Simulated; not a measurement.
**Au: equation of state with r2SCAN**

**What was measured.**

From “Exploring toroidal anvil profiles for larger sample volumes above 4 Mbar”, 2024, pmc:11102561, for a bulk crystal of Au: bulk modulus 167 GPa.

Au:

```xyz
1
Lattice="0.0000 2.0350 2.0350 2.0350 0.0000 2.0350 2.0350 2.0350 0.0000" Properties=species:S:1:pos:R:3 pbc="T T T"
Au    0.0000    0.0000    0.0000
```

| Item | Value |
| --- | --- |
| Program | unnamed code |
| Task | equation of state |
| Functional | r2SCAN |
| Potentials or basis | all-electron LAPW, scalar-relativistic |
| Basis error allowed | 0.001 eV/atom |
| k mesh | 11 × 11 × 11 |
| Occupations | fermi-dirac, width 0.05 eV |
| Spin | no spin polarisation |

The equilibrium volume is 17.53 Å³/atom and the bulk modulus is 156 GPa. The pressure derivative of the bulk modulus is 5.8.

Energy against volume, from the lowest point:
```csv
volume (Å³/atom),energy (meV/atom)
15.843,98.98
16.181,60.37
16.518,32.37
16.855,13.71
17.192,3.26
17.529,0.00
17.866,3.06
```

All runs of the series together: 67 s on 1 thread of Arm Neoverse V1, on a shared host.

Measured bulk modulus of Au: 167 GPa (quoted in “Exploring toroidal anvil profiles for larger sample volumes above 4 Mbar”, 2024, pmc:11102561). This calculation gives 156 GPa (-6.5 %). The fit is for a static lattice scaled at fixed shape and fixed fractional positions.

The run has no spin-orbit coupling, so splittings on Au are missing.
